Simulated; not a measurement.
**KYS2: what symmetry allows forces and stress to be**

```
K Y S
1.0
     1.96375    1.13377    7.23339
    -1.96375    1.13377    7.23339
     0.00000   -2.26754    7.23339
K Y S
1 1 2
Direct
  0.00000 0.00000 0.00000
  0.50000 0.50000 0.50000
  0.23638 0.23638 0.23638
  0.76362 0.76362 0.76362
```

Level of theory: DFT PBEsol, scalar-relativistic, plane waves, PAW.

Settings: cutoff 420 eV, Γ-centred mesh 9×9×9 on the computed 4-atom cell, Gaussian smearing of 0.02 eV; no spin polarisation.

This distorted cell has space group R-3m, with 12 operations.

Without a calculation: in which directions can each atom feel a force?

A force must be left unchanged by every operation that keeps its atom in place, so it lies in the space that those operations leave fixed. Atoms that the group maps onto each other feel forces of one size.
| atom | site symmetry | operations at the site | equivalent to atom | allowed force (Cartesian) |
| --- | --- | --- | --- | --- |
| K1 | -3m | 12 | 1 | none |
| Y2 | -3m | 12 | 2 | none |
| S3 | 3m | 6 | 3 | along (0.00, 0.00, 1.00) |
| S4 | 3m | 6 | 3 | along (0.00, 0.00, 1.00) |

That leaves 1 independent force component of 12. A relaxation in this cell that keeps the symmetry moves the atoms in these directions alone.

And the stress tensor?

It must be invariant under the point group, which leaves 2 independent components: yz, xz, xy vanish; xx = yy.

Do the computed values obey this?

Yes. Forces (eV/Å):
```
K1   0.000  0.000  0.000
Y2   0.000  0.000  0.000
S3   0.000  0.000 -0.182
S4   0.000  0.000  0.182
```

Stress (GPa, compression positive, xx yy zz yz xz xy): 1.93 1.93 0.66 0.00 0.00 0.00. The program imposes the same operations on density, forces and stress, so this confirms the analysis and is no independent test of the calculation.

The PBEsol single point behind this (4 atoms in its input) took 4 s on one thread (processor not recorded). Command: `dft run input.yaml --threads 1 --pin off --max-ram 1331MiB --backend cpu --events-out ev --progress --plain --runs-dir out`. The program was a development build.
